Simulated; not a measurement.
# How much do the gradients of LiAlSiH2O5 depend on the method?

Cell: a Materials Project structure (computed, not necessarily an observed phase), atoms as given.

Space group Pna2_1 (No. 33); a = 10.1131, b = 8.1826, c = 5.0705 Å.

| site | Wyckoff | site symmetry | x | y | z |
| --- | --- | --- | --- | --- | --- |
| Li | 4a | 1 | 0.3498 | 0.1335 | 0.7539 |
| Al | 4a | 1 | 0.3255 | 0.5489 | 0.7509 |
| Si | 4a | 1 | 0.1333 | 0.8468 | 0.7522 |
| H13 | 4a | 1 | 0.9447 | 0.6974 | 0.0548 |
| H17 | 4a | 1 | 0.8978 | 0.6662 | 0.3450 |
| O21 | 4a | 1 | 0.4731 | 0.6603 | 0.7973 |
| O25 | 4a | 1 | 0.1985 | 0.6780 | 0.8691 |
| O29 | 4a | 1 | 0.3041 | 0.5047 | 0.4113 |
| O33 | 4a | 1 | 0.3273 | 0.3639 | 0.9377 |
| O37 | 4a | 1 | 0.9562 | 0.6226 | 0.2086 |

One atom of each set is listed.

First run. All values are calculated (DFT, PBE, plane waves and PAW, scalar-relativistic, 420 eV cutoff, Γ-centred 2×3×4 k-points, Fermi–Dirac smearing 0.02 eV), not measured.

| site | V_zz (10²¹ V/m²) | η |
| --- | --- | --- |
| Li | -0.17 | 0.24 |
| Al | -0.30 | 0.35 |
| Si | -0.61 | 0.20 |
| H13 | 3.03 | 0.14 |
| H17 | 4.00 | 0.11 |
| O21 | 6.63 | 0.38 |
| O25 | 6.71 | 0.68 |
| O29 | 6.07 | 0.78 |
| O33 | 5.91 | 0.61 |
| O37 | -14.25 | 0.82 |

Second run. The same atoms and settings, except that the functional is r2SCAN and the cutoff is 500 eV.

**Question.** Given the first result, estimate the second.

**Answer.** 

| site | V_zz | η | change of V_zz |
| --- | --- | --- | --- |
| Li | -0.16 | 0.26 | +0.01 |
| Al | -0.29 | 0.30 | +0.01 |
| Si | -0.59 | 0.16 | +0.02 |
| H13 | 2.93 | 0.15 | -0.10 |
| H17 | 3.92 | 0.11 | -0.08 |
| O21 | 6.48 | 0.35 | -0.15 |
| O25 | 6.61 | 0.67 | -0.10 |
| O29 | 5.96 | 0.76 | -0.11 |
| O33 | 5.83 | 0.60 | -0.08 |
| O37 | -14.72 | 0.80 | -0.47 |

The largest change of V_zz is on O37, from -14.25 to -14.72. In per cent, |V_zz| changes by -3 on Si, -3 to -2 on H, -2 to +3 on O (all sites that start above 0.5).

The lattice is static: at room temperature water may turn and average the couplings of its hydrogen.
For the first run: The largest force is 0.3 eV/Å, so the atoms aren't at the calculated equilibrium and relaxing them would move these values. With these PAW files V_zz is typically within 2 to 3 % of all-electron values, but misses above 10 % occur on Li.
For the second run: At this cell the principal stresses reach 5 GPa in size with r2SCAN, which can matter for small gradients. The largest force is 0.7 eV/Å, so the atoms aren't at the calculated equilibrium and relaxing them would move these values. With these PAW files V_zz is typically within 2 to 3 % of all-electron values, but misses above 10 % occur on Al, Li.

Time and hardware: of two timed runs behind this (inputs of 40 atoms), the shorter took 1.7 min of wall time and the longer 3.1 min, on one thread of Arm Neoverse V2. Launch command: `dft run input.yaml --threads 1 --pin off --max-ram 2560MiB --backend cpu --events-out ev --progress --plain --runs-dir out`. The hosts were shared, and the program was a development build.
